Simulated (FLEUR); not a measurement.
Input of a FLEUR MaX-R8.1 (patched build s14) run:

The input inp.xml:

```xml
<?xml version="1.0" encoding="UTF-8" standalone="no"?>
<fleurInput fleurInputVersion="0.39">
   <comment>
      KI                                                                                                  
   </comment>
   <calculationSetup>
      <cutoffs Kmax="3.8" Gmax="11.8" GmaxXC="11.8" numbands="0"/>
      <scfLoop itmax="60" minDistance="0.00001" maxIterBroyd="15" imix="Anderson" alpha="0.05" precondParam="0.0" spinf="2.0"/>
      <coreElectrons ctail="T" frcor="F" kcrel="0" coretail_lmax="0"/>
      <xcFunctional name="pbe" relativisticCorrections="F"/>
      <magnetism jspins="1"/>
      <soc l_soc="F" theta="0.0" phi="0.0" spav="F"/>
      <expertModes spex="0" secvar="F"/>
      <geometryOptimization l_f="T" forcealpha="1.0" forcemix="BFGS" epsdisp="0.0005" epsforce="0.0002"/>
      <ldaU l_linMix="F" mixParam="0.05" spinf="1.0"/>
   </calculationSetup>
   <cell>
      <bzIntegration valenceElectrons="32.0" mode="hist" fermiSmearingEnergy="0.00183747">
         <kPointListSelection listName="default-1"/>
         <!-- k-points included here -->
         <xi:include xmlns:xi="http://www.w3.org/2001/XInclude" href="kpts.xml"> </xi:include>
      </bzIntegration>
      <!-- symmetry operations included here -->
      <xi:include xmlns:xi="http://www.w3.org/2001/XInclude" href="sym.xml"> </xi:include>
      <bulkLattice scale="1.0">
         <bravaisMatrix>
            <row-1>    8.1091864341982625     0.0000000000000000     0.0000000000000000</row-1>
            <row-2>    0.0000000000000000     8.1091864341982625     0.0000000000000000</row-2>
            <row-3>    0.0000000000000000     0.0000000000000000     8.1091864341982625</row-3>
         </bravaisMatrix>
      </bulkLattice>
   </cell>
   <atomSpecies>
      <species name="Iodine (I)" element="I" atomicNumber="53">
         <mtSphere radius="2.66" gridPoints="879" logIncrement="0.015"/>
         <atomicCutoffs lmax="11" lnonsphr="8"/>
         <electronConfig flipSpins="F">
            <coreConfig>(1s1/2) (2s1/2) (2p1/2) (2p3/2) (3s1/2) (3p1/2) (3p3/2) (4s1/2) (3d3/2) (3d5/2)</coreConfig>
            <valenceConfig>(4p1/2) (4p3/2) (5s1/2) (4d3/2) (4d5/2) (5p1/2) (5p3/2)</valenceConfig>
            <stateOccupation state="(5p1/2)" spinUp="0.833333" spinDown="0.833333"/>
            <stateOccupation state="(5p3/2)" spinUp="1.666667" spinDown="1.666667"/>
         </electronConfig>
         <energyParameters s="5" p="5" d="5" f="4"/>
         <lo type="SCLO" l="1" n="4" eDeriv="0"/>
         <lo type="SCLO" l="1" n="4" eDeriv="1"/>
         <lo type="SCLO" l="2" n="4" eDeriv="0"/>
         <lo type="SCLO" l="2" n="4" eDeriv="1"/>
         <lo type="SCLO" l="0" n="5" eDeriv="2"/>
         <lo type="SCLO" l="3" n="4" eDeriv="2"/>
      </species>
      <species name="Potassium (K)" element="K" atomicNumber="19">
         <mtSphere radius="2.66" gridPoints="879" logIncrement="0.014"/>
         <atomicCutoffs lmax="11" lnonsphr="8"/>
         <electronConfig flipSpins="F">
            <coreConfig>(1s1/2) (2s1/2) (2p1/2) (2p3/2)</coreConfig>
            <valenceConfig>(3s1/2) (3p1/2) (3p3/2) (4s1/2)</valenceConfig>
            <stateOccupation state="(4s1/2)" spinUp="0.500000" spinDown="0.500000"/>
         </electronConfig>
         <energyParameters s="4" p="3" d="3" f="4"/>
         <lo type="SCLO" l="0" n="3" eDeriv="0"/>
         <lo type="HELO" l="1" n="4" eDeriv="0"/>
         <lo type="HELO" l="1" n="4" eDeriv="1"/>
         <lo type="SCLO" l="2" n="3" eDeriv="2"/>
         <lo type="SCLO" l="3" n="4" eDeriv="2"/>
      </species>
   </atomSpecies>
   <atomGroups>
      <atomGroup species="Iodine (I)">
         <relPos label="                   1">-.4925580000 .4867770000 .4926840000</relPos>
         <force calculate="T" relaxXYZ="TTT"/>
      </atomGroup>
      <atomGroup species="Potassium (K)">
         <relPos label="                   2">.0017920000 .0069230000 .0096000000</relPos>
         <force calculate="T" relaxXYZ="TTT"/>
      </atomGroup>
   </atomGroups>
   <output dos="F" band="F" slice="F">
      <checks vchk="F" cdinf="F"/>
      <bandDOS minEnergy="-.5*Htr" maxEnergy="0.5*Htr" sigma="0.015" storeEVData="T"/>
      <vacuumDOS vacdos="F" integ="F" star="F" nstars="0" locx1="0.0" locy1="0.0" locx2="0.0" locy2="0.0" nstm="0" tworkf="0.0"/>
      <unfoldingBand unfoldBand="F" supercellX="1" supercellY="1" supercellZ="1"/>
      <plotting iplot="0" polar="F">
         <plot TwoD="T" vec1="  1.0  0.0  0.0" vec2="  0.0  1.0  0.0" vec3="  0.0  0.0  1.0" zero="  0.0  0.0  0.0" file="plot"/>
      </plotting>
      <chargeDensitySlicing numkpt="0" minEigenval="0.0" maxEigenval="0.0" nnne="0" pallst="F"/>
      <specialOutput eonly="F"/>
      <magneticCircularDichroism mcd="F" energyLo="-10.0" energyUp="0.0"/>
   </output>
  <!-- We include the file relax.xml here to enable relaxations (see documentation) -->
  <xi:include xmlns:xi="http://www.w3.org/2001/XInclude" href="relax.xml"> <xi:fallback/> </xi:include>
</fleurInput>
```

Contents of crystal.txt:

```
KI
&input cartesian=F /
4.2911966600  0.0000000000  0.0000000000
0.0000000000  4.2911966600  0.0000000000
0.0000000000  0.0000000000  4.2911966600
1.8897261246
1.0 1.0 1.0

2
53 0.5074420000  0.4867770000  0.4926840000
19 0.0017920000  0.0069230000  0.0096000000

&kpt div1=6 div2=6 div3=6 gamma=T /
```

Potentials or basis: all-electron, FLAPW.

Command:

```bash
$ inpgen -f crystal.txt -profile fastHighL
$ # inp.xml edited to the form shown
$ fleur
```

Problem. Estimate the band gap on the k mesh.

Solution. 3.34 eV, indirect (least direct gap 3.70 eV).

Problem. What does it give for the largest force?

Solution. 0.065 eV/Å.

Core levels (eV from the Fermi level):
```tsv
atom	levels
1 I	1s1/2 -32954.7, 2s1/2 -5084.2, 2p1/2 -4769.7, 2p3/2 -4470.9, 3s1/2 -1020.7, 3p1/2 -890.7, 3p3/2 -834.5, 4s1/2 -173.5, 3d3/2 -605.5, 3d5/2 -593.7
2 K	1s1/2 -3515.8, 2s1/2 -347.3, 2p1/2 -276.0, 2p3/2 -273.1
```

Caveat: spin-orbit coupling is left out, which moves the levels of the heavy elements. A k mesh can miss the band edges.

Cost: the PBE single point behind this (2 atoms in its input) took 7.9 min of wall time on one thread of AMD EPYC 7B13 (Zen 3). Command: `inpgen -f crystal.txt -profile fastHighL; fleur`. The host was shared with other jobs.
